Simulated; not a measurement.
# Clamped-ion strain scan in Si

All numbers below come from an electronic-structure code, DFT LDA, scalar-relativistic, plane waves, PAW. The runs took a 420 eV cutoff, a Γ-centred 12×12×12 mesh and Gaussian smearing (0.15 eV). No spin polarisation. Energies are free energies at this smearing, counted from the undisturbed cell; pressure is positive in compression.

Zero of the scan (relaxed at this level; this form isn't the usual structure):

```xyz
8
Lattice="4.6594 2.6901 1.8590 -4.6594 2.6901 1.8590 0.0000 -5.3802 1.8590" Properties=species:S:1:pos:R:3 pbc="T T T"
Si   -3.2540   -0.8243    2.3607
Si    3.2540    0.8243    3.2162
Si    0.0000    0.0000    3.9906
Si   -0.9131   -3.2302    3.2162
Si   -2.3409    2.4059    3.2162
Si    0.9131    3.2302    2.3607
Si    0.0000    0.0000    1.5863
Si    2.3409   -2.4059    2.3607
```

The cell is strained by ε times the Voigt pattern (1, -1, 0, 0, 0, 0) (xx, yy, zz, yz, xz, xy; engineering shear) with fractional coordinates fixed. The cell is metallic on the mesh throughout.

| ε | ΔE (meV/atom) | stress summed along the pattern (GPa, tension positive) | pressure (GPa) |
| --- | --- | --- | --- |
| -0.1500 | 461.9 | -49.21 | 8.4 |
| -0.0750 | 119.1 | -28.70 | 2.1 |
| 0.0000 | 0.0 | 0.00 | 0.0 |
| 0.0375 | 27.7 | 13.34 | 0.5 |
| 0.1125 | ? | 31.14 | ? |

Give the withheld values.

ΔE (meV/atom) at ε = 0.1125: 225.0; pressure (GPa) at ε = 0.1125: 4.1.

Run times: 5 of the runs behind this (LDA single point; inputs of 8 atoms) took 12 s to 3.2 min of wall time each (median 2.7 min), on 2 threads of Intel Xeon at 2.5 GHz (Skylake/Cascade Lake) or virtual AMD Turin (Zen 5). Launch command: `dft run input.yaml --threads 2 --pin off --max-ram 5120MiB --backend cpu --events-out ev --progress --plain --runs-dir out`. The hosts were shared, so the times are rough. The program was a development build.
